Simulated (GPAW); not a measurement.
Runs of GPAW 26.7.0 on Rh. It takes space group P6_3/mmc (No. 194, hexagonal). The conventional cell has a = 2.731 Å, b = 2.731 Å, c = 4.428 Å, α = 90.00°, β = 90.00°, γ = 120.00°. Rh (site symmetry -6m2) has 12 Rh at 2.72 to 2.73 Å as nearest neighbours. This isn't the form of Rh at room conditions, which is fcc.

```tsv
task	level	cell	k mesh	optimizer	fmax	max steps	convergence	band path	gap on the mesh (eV)	pressure (GPa)	relaxed volume (Å³/atom)
single point	PBEsol	as given	11 × 11 × 6	-	-	-	-	-	none	-11.6	-
relaxation of cell and atoms	PBEsol+D3	relaxed	8 × 8 × 5	BFGS	0.02 eV/Å	60	density=1e-05 forces=0.0001	-	none	0.0	13.38
relaxation of cell and atoms	PBEsol+D3(BJ)+ATM	relaxed	8 × 8 × 5	BFGS	0.02 eV/Å	60	density=1e-05 forces=0.0001	-	none	0.0	(b)
relaxation of cell and atoms	PBEsol+D3(BJ)	relaxed	8 × 8 × 5	BFGS	0.02 eV/Å	60	density=1e-05 forces=0.0001	-	none	0.0	(a)
band structure	PBEsol	as given	9 × 9 × 5	-	-	-	-	GMKGALHA,LM,KH	-	-11.6	-
relaxation of cell and atoms	PBEsol	relaxed	8 × 8 × 5	BFGS	0.02 eV/Å	60	density=1e-05 forces=0.0001	-	none	0.0	13.69
relaxation of cell and atoms	PBEsol+D4	relaxed	8 × 8 × 5	BFGS	0.02 eV/Å	60	density=1e-05 forces=0.0001	-	none	-0.1	13.45
```

Alike in all rows: potentials or basis PAW data sets generated in the run's folder for this functional, pw; no spin polarisation; cutoff (eV) 600; smearing fermi-dirac 0.05 eV.

Estimate the missing entries.

(a) 13.35; (b) 13.44.

Caveats: the real-space grid changes only in steps as the cell moves (some runs); pairwise dispersion overbinds metals, which lowers pressure and volume (some runs).

A k mesh can miss the band edges, and the runs leave out spin-orbit coupling on Rh.

A gap of «none» marks a metal or a gap under the smearing width.

Not every run made on this cell is shown here.

Cost: 7 timed runs behind this (inputs of 2 atoms) took 32 to 66 s of wall time each (median 60 s), on one thread of Arm Neoverse V2 or Intel Xeon Platinum 8488C (Sapphire Rapids). Among them: PBEsol single point, 32 s; PBEsol band structure, 40 s; PBEsol+D3(BJ) cell relaxation, 59 s; PBEsol+D3 cell relaxation, 60 s; PBEsol+D4 cell relaxation, 63 s; PBEsol cell relaxation, 66 s. The times give a sense of scale, and aren't a controlled comparison. The hosts were shared with other jobs.
